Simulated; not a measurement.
## What a change of settings does to a run on NaLuS$_{2}$

The cell is the one relaxed in the Materials Project (mp-9035), not relaxed further here; entries there can be hypothetical.

First run: DFT, r2SCAN, all-electron LAPW, scalar-relativistic.

Command: `dft run input.yaml --threads 1 --pin off --max-ram 4096MiB --backend cpu --events-out ev --progress --plain --runs-dir out` The run took about 95 s on 1 thread of a shared machine.

```yaml
crystal:
  lattice:
    - [1.9377305408, 1.1187492493, 6.59710885]
    - [-1.9377305408, 1.1187492493, 6.59710885]
    - [0.0, -2.2374984987, 6.59710885]
  atoms:
    - { symbol: Na, position: [0.0, 0.0, 0.0] }
    - { symbol: Lu, position: [0.5, 0.5, 0.5] }
    - { symbol: S, position: [0.75871619, 0.75871619, 0.75871619] }
    - { symbol: S, position: [0.24128381, 0.24128381, 0.24128381] }
kpoints:
  mp_grid: { grid: [8, 8, 8] }
  band_path:
    path:
      - [0.0, 0.0, 0.0]
      - [0.5, 0.5, 0.5]
      - [0.8141613539, 0.1858386461, 0.5]
      - [0.5, -0.1858386461, 0.1858386461]
      - [0.5, 0.0, 0.0]
      - [0.0, 0.0, 0.0]
      - [0.3429193231, -0.3429193231, 0.0]
      - [0.6570806769, 0.0, 0.3429193231]
      - [0.5, 0.0, 0.5]
    npoints: 8
scf:
  occupations: { method: fermi_dirac, width: 0.02 }
hamiltonian:
  xc: r2scan
  pseudopotentials: { kind: all_electron, lapw: { basis_error: 0.001 } }
output:
  forces: true
  stress: true
  eigenvalues: true
  populations: true
  dos: { projected: true, de: 0.2, e_range: [-14, 8] }
```

Result: converged; pressure 0.54 GPa; largest force 0.077 eV/Å; gap on the k mesh 2.67 eV; 9 SCF iterations.

Spin–orbit coupling is left out, though it moves levels of the heavy atoms by tenths of an eV or more.

The input is then changed:

```diff
@@ -10,5 +10,5 @@
     - { symbol: S, position: [0.24128381, 0.24128381, 0.24128381] }
 kpoints:
-  mp_grid: { grid: [8, 8, 8] }
+  mp_grid: { grid: [8, 8, 8], shift: [0.5, 0.5, 0.5] }
   band_path:
     path:
@@ -24,5 +24,6 @@
     npoints: 8
 scf:
-  occupations: { method: fermi_dirac, width: 0.02 }
+  occupations: { method: tetrahedron_uncorrected }
+  mixing: { algorithm: msr1, beta: 0.3 }
 hamiltonian:
   xc: r2scan
@@ -33,4 +34,3 @@
   eigenvalues: true
   populations: true
-  dos: { projected: true, de: 0.2, e_range: [-14, 8] }
```

**Question.** Predict the outcome of the changed run.

**Answer.** It converged; energy at zero smearing 0.0 meV/atom from the first run; pressure 0.54 GPa; largest force 0.077 eV/Å; gap on the k mesh 2.69 eV (the mesh can miss the band edges); 9 SCF iterations.
